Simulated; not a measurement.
Zn2SeS:

```
Se Zn S
1.0
     1.95375    1.12800    6.38365
    -1.95375    1.12800    6.38365
     0.00000   -2.25600    6.38365
Se Zn S
1 2 1
Direct
  0.62453 0.62453 0.62453
  0.49638 0.49638 0.49638
  0.00374 0.00374 0.00374
  0.12535 0.12535 0.12535
```

The cell comes from a database or a generator and needn't be the stable form of this composition.

```yaml
Program: an electronic-structure code
Task: single point
Functional: PBEsol
Potentials_or_basis: all-electron LAPW, scalar-relativistic
Cutoff: 322 eV (chosen from the basis error)
Basis_error_allowed: 0.001 eV/atom
k_mesh: 8 × 8 × 8
Occupations: fermi-dirac, width 0.05 eV
Spin: no spin polarisation
```

On this cell: pressure -1.2 GPa; largest force 0.018 eV/Å; band gap on the k mesh 1.37 eV, direct.

The same run follows on a disturbed copy (atoms moved at random, drawn with an rms of 0.05 Å):

```
CELL_PARAMETERS angstrom
1.95375 1.12800 6.38365
-1.95375 1.12800 6.38365
0.00000 -2.25600 6.38365
ATOMIC_POSITIONS crystal
Se 0.63373 0.62312 0.62280
Zn 0.49118 0.49425 0.49090
Zn 0.00647 0.00250 0.00627
S 0.11868 0.11489 0.13353
```

**Question.** What does the disturbed cell give?

**Answer.** The energy moves by +16.8 meV/atom; pressure -0.7 GPa; largest force 0.721 eV/Å; band gap on the k mesh 1.20 eV, direct.

Forces in eV/Å, atoms in the order of the input:
```
Se  -0.091 -0.140 -0.629
Zn   0.083 -0.194  0.495
Zn   0.076  0.105 -0.547
S   -0.068  0.229  0.680
```

Stress tensor (GPa, compression positive):
```
-0.80 -0.24  0.15
-0.24 -0.96 -0.04
 0.15 -0.04 -0.36
```

A k mesh can miss the band edges.

Run times: of two timed runs behind this (PBEsol single point; inputs of 4 atoms), the shorter needed 1.8 min of wall time and the longer 6.7 min, on 2 threads of AMD EPYC 7R43 (Zen 3). Launch command: `dft run input.yaml --threads 2 --pin off --max-ram 8192MiB --backend cpu --events-out ev --progress --plain --runs-dir out`. The hosts were shared, so the times are rough. The program was a development build.
